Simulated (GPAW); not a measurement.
# TiSeS (P3m1) in GPAW: single point with LDA

Aim: the single point of TiSeS with LDA.

Program: GPAW 26.7.0. These are calculated values, not measurements. Logs are shortened: lines on timing, memory, paths and dates and some standing lists are left out, and cuts for length are marked. The log counts tension as positive stress, the text compression.

## 1. Starting point

Symmetry: P3m1, No. 156, trigonal system. Conventional cell: a = 3.488 Å, b = 3.488 Å, c = 6.182 Å, α = 90.00°, β = 90.00°, γ = 120.00°. Around Se (site symmetry 3m) lie 3 Ti at 2.57 Å. Ti (site symmetry 3m) is surrounded by 3 S at 2.41 Å and 3 Se at 2.57 Å. Around S (site symmetry 3m) lie 3 Ti at 2.41 Å.

The cell comes from a database or a generator and needn't be the stable form of this composition.

## 2. Single point, LDA

Contents of run.py:

```python
from ase import Atoms
from ase.dft.bandgap import bandgap
from ase.io import write
from ase.units import GPa
from gpaw import GPAW, PW

atoms = Atoms(['Se', 'Ti', 'S'],
              cell=[[3.4882679803, 0.0, 0.0],
                    [-1.7441339901, 3.0209286861, 0.0],
                    [0.0, 0.0, 6.18189375]],
              scaled_positions=[[0.6666666667, 0.3333333333, 0.24321068],
                                [0.3333333333, 0.6666666667, 0.9859768],
                                [0.0, 0.0, 0.77081351]],
              pbc=True)

calc = GPAW(mode=PW(450),
            xc='LDA',
            kpts={'size': (7, 7, 4), 'gamma': True},
            occupations={'name': 'fermi-dirac', 'width': 0.05},
            nbands=24,
            maxiter=120,
            txt='gpaw.txt')
atoms.calc = calc
energy = atoms.get_potential_energy()
forces = atoms.get_forces()
stress = atoms.get_stress()
calc.write('gs.gpw')
write('result.traj', atoms)
print(f'Energy: {energy:.6f} eV')
print('Forces (eV/A):')
print(forces.round(4))
print('Stress (GPa):', (stress / GPa).round(3))
print('Fermi level:', round(calc.get_fermi_level(), 4), 'eV')
print(f'Gap: {bandgap(calc)[0]:.4f} eV, direct: {bandgap(calc, direct=True)[0]:.4f} eV')
```

Potentials or basis: the program's PAW data sets (release 1.2.1) made for this functional, pw.

Run with:

```console
$ OMP_NUM_THREADS=1 python run.py
```

gpaw.txt:

```text
__  _  _
 | _ |_)|_||  |
 |__||  | ||/\| - 26.7.0

Input parameters:
  mode=PW(ecut=450.00000000000006),
  kpts=MonkhorstPack(size=(7, 7, 4), gamma=True),
  maxiter=120,
  nbands=24,
  occupations=Occupations(name='fermi-dirac', width=0.05),
  xc=XC(name='LDA')

Diagonalizing LCAO Hamiltonian
Converting LCAO to pw mode

         Ti

       S

            Se

Atoms  # Å, Bohr magnetons
|   | symbol |         x |        y |        z |    initial magnetic moments |
|---|--------|-----------|----------|----------|-----------------------------|
| 0 |     Se |  1.744134 | 1.006976 | 1.503503 | ( 0.0000,  0.0000,  0.0000) |
| 1 |     Ti | -0.000000 | 2.013952 | 6.095204 | ( 0.0000,  0.0000,  0.0000) |
| 2 |      S |  0.000000 | 0.000000 | 4.765087 | ( 0.0000,  0.0000,  0.0000) |

Unit cell  # Å
| periodic |         x |        y |        z |  lengths |     angles |
|----------|-----------|----------|----------|----------|------------|
|      yes |  3.488268 | 0.000000 | 0.000000 | 3.488268 |  90.000000 |
|      yes | -1.744134 | 3.020929 | 0.000000 | 3.488268 |  90.000000 |
|      yes |  0.000000 | 0.000000 | 6.181894 | 6.181894 | 120.000000 |

Number of symmetries: 6
Symmetry operations  # r_c * U_cc + t_c -> r_c
|   | kind |            matrix            |
|---|------|------------------------------|
| 0 |  σ   |  1, 1, 0,  0,-1, 0,  0, 0, 1 |
| 1 |  E   |  1, 0, 0,  0, 1, 0,  0, 0, 1 |
| 2 |  C3  |  0, 1, 0, -1,-1, 0,  0, 0, 1 |
| 3 |  σ   |  0,-1, 0, -1, 0, 0,  0, 0, 1 |
| 4 |  σ   | -1, 0, 0,  1, 1, 0,  0, 0, 1 |
| 5 |  C3  | -1,-1, 0,  1, 0, 0,  0, 0, 1 |

BZ-sampling:
  Number of BZ points: 196
  Number of IBZ points: 28

  Monkhorst-Pack size: [7, 7, 4]
  Monkhorst-Pack shift: [0.0, 0.0, 0.125]

K-points  # in reciprocal-cell coordinates
|     |                                coordinates |     weight |
|-----|--------------------------------------------|------------|
|   0 | (  0.00000000,   0.00000000,   0.00000000) | 0.00510204 |
|   1 | (  0.00000000,   0.00000000,   0.25000000) | 0.01020408 |
|   2 | (  0.00000000,   0.00000000,   0.50000000) | 0.00510204 |
|   3 | (  0.14285714,   0.00000000,  -0.25000000) | 0.03061224 |
|   4 | (  0.14285714,   0.00000000,   0.00000000) | 0.03061224 |
|   5 | (  0.14285714,   0.00000000,   0.25000000) | 0.03061224 |
|   6 | (  0.14285714,   0.00000000,   0.50000000) | 0.03061224 |
|   7 | (  0.28571429,  -0.14285714,   0.00000000) | 0.03061224 |
|   8 | (  0.28571429,  -0.14285714,   0.25000000) | 0.06122449 |
|   9 | (  0.28571429,  -0.14285714,   0.50000000) | 0.03061224 |
| ... |                                            |            |
|  27 | (  0.42857143,   0.42857143,   0.50000000) | 0.03061224 |

Plane wave coefficients: 1426
Cutoff: 450.00000000000006 eV

Spin-components: 1 (collinear spins)
Bands:           24
Projectors:      16
Spin-degeneracy: 2
Datatype:        complex128

Parallelization:
  kpt:    1
  domain: 1
  band:   1

Density:
  Valence electrons: 24.0
  Components: 1
  Grid points: [18 18 32]
  Charge: 0.0  # |e|

Potential:
  Grid points: [18 18 32]

species:
  Se:
    name:    Selenium
    Z:       34.0
    valence: 6
    core:    28
    charge:  0.0  # [|e|]
    compensation charges:
      type: gauss
      rc: 0.27  # [Å]
      lmax: 2
    cutoffs:
      filter: 1.77  # [Å]
      core: 2.67  # [Å]
    projectors
    | kind |    occ | energy [eV] | rcut [Å] |
    |------|--------|-------------|----------|
    |   4s |  2.000 |     -17.472 |    0.847 |
    |   4p |  4.000 |      -6.656 |    1.005 |
    |    s |        |       9.739 |    0.847 |
    |    p |        |      20.555 |    1.005 |
    |    d |        |       0.000 |    0.847 |

    Using partial waves for Se as LCAO basis

  Ti:
    name:    Titanium
    Z:       22.0
    valence: 12
    core:    10
    charge:  0.0  # [|e|]
    compensation charges:
      type: gauss
      rc: 0.38  # [Å]
      lmax: 2
    cutoffs:
      filter: 2.23  # [Å]
      core: 1.02  # [Å]
    projectors
    | kind |    occ | energy [eV] | rcut [Å] |
    |------|--------|-------------|----------|
    |   3s |  2.000 |     -62.257 |    1.270 |
    |   4s |  2.000 |      -4.593 |    1.270 |
    |   3p |  6.000 |     -38.791 |    1.058 |
    |   4p |  0.000 |      -1.536 |    1.058 |
    |   3d |  2.000 |      -4.463 |    1.058 |
    |    d |        |      22.748 |    1.058 |

    Using partial waves for Ti as LCAO basis

  S:
    name:    Sulfur
    Z:       16.0
    valence: 6
    core:    10
    charge:  0.0  # [|e|]
    compensation charges:
      type: gauss
      rc: 0.24  # [Å]
      lmax: 2
    cutoffs:
      filter: 1.77  # [Å]
      core: 1.66  # [Å]
    projectors
    | kind |    occ | energy [eV] | rcut [Å] |
    |------|--------|-------------|----------|
    |   3s |  2.000 |     -17.278 |    0.974 |
    |   3p |  4.000 |      -7.106 |    0.979 |
    |    s |        |       9.933 |    0.974 |
    |    p |        |      20.105 |    0.979 |
    |    d |        |       0.000 |    0.900 |

    Using partial waves for S as LCAO basis

Reference energy: -100015.706643  # eV

eigensolver:
  PPCG
  Converge bands: occupied
  niter=2

density mixing:
  MSR1-Mixer
  Pratt-step length: 0.05
  Maximum mixing coefficient: 0.75
  Old densities: 10
  SVD Regularization: 0.005
  Good broyden scale: 1.0
  Trust region scale: 1.0
  Backstep threshold: 4.0
  History deletion threshold: 6.0
  Fourier metric: weight=20.0, sigma=0.015

occupation numbers:
  Fermi-Dirac:
    width: 0.0500  # eV

poisson solver:
  ecut: 3600.0000000000005  # eV

xc functional:
  name: None

convergence criteria:
- Maximum [total energy] change in last 3 cyles: 0.0005 eV / valence electron
- Maximum integral of absolute [dens]ity change: 0.0001 electrons / valence electron
- Maximum integral of absolute [eigenst]ate change: 4e-08 eV^2 / valence electron
maximum number of iterations: 120

SCF iterations
|iter     | |      energy | eigst |  dens |
|---------|-|-------------|-------|-------|
|iter:   1| |  -20.549453 | -0.04 |       |
|iter:   2| |  -20.356932 | -2.16 | -1.09 |
|iter:   3| |  -19.959381 | -1.82 | -1.16 |
|iter:   4| |  -19.941752 | -2.89 | -1.53 |
|iter:   5| |  -19.942837 | -3.49 | -1.82 |
|iter:   6| |  -19.939317c| -3.88 | -2.18 |
|iter:   7| |  -19.939303c| -5.33 | -3.05 |
|iter:   8| |  -19.939305c| -5.78 | -3.38 |
|iter:   9| |  -19.939297c| -6.81 | -3.52 |
|iter:  10| |  -19.939297c| -7.79c| -4.39c|

Converged in 10 steps
Energy contributions relative to reference atoms: (reference = -100015.706643)

Energy contributions:
  Kinetic:          18.429111
  Coulomb:         -20.734153
  Zero:              0.012406
  External:          0.000000
  Xc:              -17.643217
  Entropy:          -0.006887
  Spinorbit:         0.000000
  ----------------------------
  Free energy:     -19.942740
  Extrapolated:    -19.939297

dipole moment: (-5.711020, -9.601097, 17.746739)  # |e|*Ang

Fermi level: 5.179
Eigenvalues  # (at kpt = [0.000, 0.000, 0.000])
| band index |      eig [eV] | occ [0-2] |
|------------|---------------|-----------|
|          0 |       -51.880 |     2.000 |
|        ... |               |           |
|          2 |       -28.408 |     2.000 |
|          3 |       -28.408 |     2.000 |
|          4 |        -8.601 |     2.000 |
|          5 |        -7.232 |     2.000 |
|          6 |         0.047 |     2.000 |
|          7 |         2.417 |     2.000 |
[... 8 lines left out ...]
|         16 |         8.669 |     0.000 |
|         17 |        10.709 |     0.000 |
|        ... |               |           |
|         23 |        17.372 |     0.000 |

No gap
No difference between direct/indirect transitions

Forces  # eV/Ang
|        x |       y |        z |
|----------|---------|----------|
| -0.00000 | 0.00000 | -0.08921 |  # Se   0
|  0.00000 | 0.00000 | -0.16482 |  # Ti   1
| -0.00000 | 0.00000 |  0.25320 |  # S    2

Stress tensor  # eV/Ang^3
|         x |         y |         z |
|-----------|-----------|-----------|
|  0.037918 | -0.000000 | -0.000000 |
| -0.000000 |  0.037918 |  0.000000 |
| -0.000000 |  0.000000 |  0.021756 |

# Writing to gs.gpw (mode='')
```

It took 9.8 s on 1 thread of AMD EPYC 9R45 (Zen 5), shared host; peak memory 0.16 GiB.

Results:

- Free energy: -19.9427 eV
- Pressure: -5.2 GPa
- Largest force: 0.253 eV/Å
- Band gap on the k mesh: none (metal or under the smearing width)

Forces in eV/Å, atoms in the order of the input:
```
Se   0.000  0.000 -0.089
Ti   0.000  0.000 -0.165
S    0.000  0.000  0.253
```

Stress tensor (GPa, compression positive):
```
-6.08  0.00  0.00
 0.00 -6.08  0.00
 0.00  0.00 -3.49
```

Caveat: the cutoff is short for stress and forces, so pressures can be off by a GPa or more.
